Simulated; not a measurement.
# TlCl (Fm-3m): notebook, part 2 of 2

Earlier steps stand in the parts before.

**4. Band structure, r2SCAN**

run.py

```python
import json

import ase.io
import numpy as np

import dft as az

atoms = ase.io.read("TlCl.cif")
atoms.info.pop("occupancy", None)

calculation = (
    az.Crystal.from_ase(atoms)
    .calculation()
    .kpoints(4, 4, 4)
    .functional("r2scan")
    .pseudopotentials(kind="paw")
    .scf(extra_bands=20)
    .occupations(method="tetrahedron")
    .band_structure(path=(((0.0, 0.0, 0.0), (0.0, 0.5, 0.0), (0.5, 0.5, 0.0), (0.0, 0.0, 0.0), (0.5, 0.5, 0.5),
        (0.0, 0.5, 0.0)), ((0.5, 0.5, 0.0), (0.5, 0.5, 0.5))), intervals=10)
    .forces()
    .stress()
)
outcome = calculation.run(threads=2, events_out="events.jsonl")

report = outcome.report
for line in open("events.jsonl"):
    event = json.loads(line)
    if event["event"] == "scf_iter":
        d = event["data"]
        print(f"SCF {d['iter']:3d}  HF = {d['harris_foulkes_ev']:.6f} eV  dr2 = {d['dr2_ev']:.2e} eV")
    elif event["event"] in ("relax_step", "md_step"):
        d = event["data"]
        print(f"{event['event']} {d['step']:3d}  E = {d['lagrangian_ev']:.6f} eV")
np.set_printoptions(precision=5, suppress=True, linewidth=110)
print("converged:", report["converged"], "after", report["n_iterations"], "iterations")
print(f"free energy {report['free_energy_ev']:.6f} eV, Fermi level {report['fermi_energy_ev']:.4f} eV")
for key in ("band_edges_ev", "magnetization_mub", "site_moments_mub", "site_moments_nc_mub", "forces_ev_ang",
                "stress_gpa"):
    if report.get(key) is not None:
        print(key, np.array(report[key]), sep="\n")
```

TlCl.cif is that of step 3.

Potentials or basis: built-in PAW.

Started as:

```
$ python run.py
```

What it wrote:

```text
DeckWarning: output.forces, output.stress, relax.cell or npt_langevin: where a Kohn–Sham band that disperses or a degenerate level is filled in part under the method tetrahedron, the forces or the stress that this run publishes need not agree with its energy (scf.occupations.method in the input reference, under Limitations); prefer a smearing scheme for the forces or the stress
DeckWarning: basis.ecutwfc = 500 eV, auto-derived from the records' recommended cutoffs: set by Tl (their level for a meta-GGA)
PlacementWarning: RAYON_NUM_THREADS=2 ignored (pool sized by the plan → 2); use plan(threads=…)
SCF   1  HF = -50177.781106 eV  dr2 = 8.93e-02 eV
SCF   2  HF = -50177.771540 eV  dr2 = 7.89e-03 eV
SCF   3  HF = -50177.771386 eV  dr2 = 5.53e-04 eV
SCF   4  HF = -50177.771729 eV  dr2 = 4.38e-05 eV
SCF   5  HF = -50177.771955 eV  dr2 = 9.31e-07 eV
SCF   6  HF = -50177.771956 eV  dr2 = 4.17e-08 eV
converged: True after 6 iterations
free energy -50177.771956 eV, Fermi level 3.4192 eV
band_edges_ev
[3.41918 6.14136]
magnetization_mub
0.0
forces_ev_ang
[[ 0. -0.  0.]
 [ 0. -0. -0.]
 [ 0.  0. -0.]
 [-0. -0. -0.]
 [-0.  0. -0.]
 [-0. -0.  0.]
 [ 0.  0. -0.]
 [-0. -0.  0.]]
stress_gpa
[[-0.01042  0.      -0.     ]
 [ 0.      -0.01042  0.     ]
 [ 0.       0.      -0.01042]]
```

bands.tsv:

```text
# k_distance	band_0	band_1	band_2	band_3	band_4	band_5	band_6	band_7	band_8	band_9	band_10	band_11	band_12	band_13	band_14	band_15	band_16	band_17	band_18	band_19	band_20	band_21	band_22	band_23	band_24	band_25	band_26	band_27	band_28	band_29	band_30	band_31	band_32	band_33	band_34	band_35	band_36	band_37	band_38	band_39	band_40	band_41	band_42	band_43	band_44	band_45	band_46	band_47	band_48	band_49	band_50	band_51	band_52	band_53	band_54	band_55	band_56	band_57	band_58	band_59
[... 76 lines left out ...]
3.639915	-14.326850	-14.326850	-14.326850	-14.326850	-10.157899	-10.157899	-10.157899	-10.157899	-10.157327	-10.157327	-10.157327	-10.157327	-10.144616	-10.144616	-10.144616	-10.144616	-10.094566	-10.094566	-10.094566	-10.094566	-10.094038	-10.094038	-10.094038	-10.094038	-5.067648	-5.067648	-5.067648	-5.067648	-1.804666	-1.804666	-1.804666	-1.804666	-1.791774	-1.791774	-1.791774	-1.791774	-0.018845	-0.018845	-0.018845	-0.018845	2.747544	2.747544	2.747544	2.747544	5.198759	5.198759	5.198759	5.198759	5.205451	5.205451	5.205451	5.205451	9.702185	9.702185	9.702185	9.702185	11.977717	11.977717	11.977717	11.977717
3.688704	-14.326342	-14.326342	-14.326342	-14.326342	-10.158236	-10.158236	-10.158236	-10.158236	-10.158236	-10.158236	-10.158236	-10.158236	-10.144837	-10.144837	-10.144837	-10.144837	-10.094248	-10.094248	-10.094248	-10.094248	-10.094248	-10.094248	-10.094248	-10.094248	-5.074416	-5.074416	-5.074416	-5.074416	-1.791190	-1.791190	-1.791190	-1.791190	-1.791190	-1.791190	-1.791190	-1.791190	0.000000	0.000000	0.000000	0.000000	2.722172	2.722172	2.722172	2.722172	5.193307	5.193307	5.193307	5.193307	5.193307	5.193307	5.193307	5.193307	9.701060	9.701060	9.701060	9.701060	11.996794	11.996794	11.996794	11.996794
```

engine_input.yaml:

```text
crystal:
  lattice:
    - [6.43910153, 0.0, 0.0]
    - [0.0, 6.43910153, 0.0]
    - [0.0, 0.0, 6.43910153]
  atoms:
    - { symbol: Tl, position: [0.0, 0.0, 0.0] }
    - { symbol: Tl, position: [0.0, 0.5, 0.5] }
    - { symbol: Tl, position: [0.5, 0.0, 0.5] }
    - { symbol: Tl, position: [0.5, 0.5, 0.0] }
    - { symbol: Cl, position: [0.5, 0.0, 0.0] }
    - { symbol: Cl, position: [0.0, 0.5, 0.0] }
    - { symbol: Cl, position: [0.0, 0.0, 0.5] }
    - { symbol: Cl, position: [0.5, 0.5, 0.5] }
kpoints:
  mp_grid:
    grid: [4, 4, 4]
  band_path:
    path:
      - [[0.0, 0.0, 0.0], [0.0, 0.5, 0.0], [0.5, 0.5, 0.0], [0.0, 0.0, 0.0], [0.5, 0.5, 0.5], [0.0, 0.5, 0.0]]
      - [[0.5, 0.5, 0.0], [0.5, 0.5, 0.5]]
    npoints: 10
hamiltonian:
  xc: r2scan
  pseudopotentials:
    kind: paw
scf:
  n_extra_bands: 20
  occupations:
    method: tetrahedron
output:
  forces: true
  stress: true
```

Run time: 25 s. Hardware: 2 threads of Arm Neoverse V2, shared host; peak memory 1.3 GiB.

Results:

- Free energy: -50177.7720 eV
- Pressure: 0.0 GPa
- Band gap on the k mesh: 2.72 eV
- Band gap along the path: 2.72 eV

Levels at the corners of the path, in eV from the valence-band top:
```tsv
point	band 37	band 38	band 39	band 40	band 41	band 42	band 43	band 44
Γ	-2.40	-1.95	-1.95	-1.95	5.33	5.33	5.33	6.69
X	-1.13	-1.13	-0.98	-0.98	4.39	4.39	4.84	4.84
M	-0.48	-0.48	-0.48	-0.48	3.58	3.58	3.58	3.58
Γ	-2.40	-1.95	-1.95	-1.95	5.33	5.33	5.33	6.69
R	0.00	0.00	0.00	0.00	2.72	2.72	2.72	2.72
X	-1.13	-1.13	-0.98	-0.98	4.39	4.39	4.84	4.84
M	-0.48	-0.48	-0.48	-0.48	3.58	3.58	3.58	3.58
R	0.00	0.00	0.00	0.00	2.72	2.72	2.72	2.72
```

Caveat: the PAW data sets were made with another functional, which shifts forces and pressure a little; spin-orbit coupling is left out, which as a rule narrows the gap of such compounds by several tenths of an eV; with tetrahedron occupations forces and stress needn't match the slope of the energy.
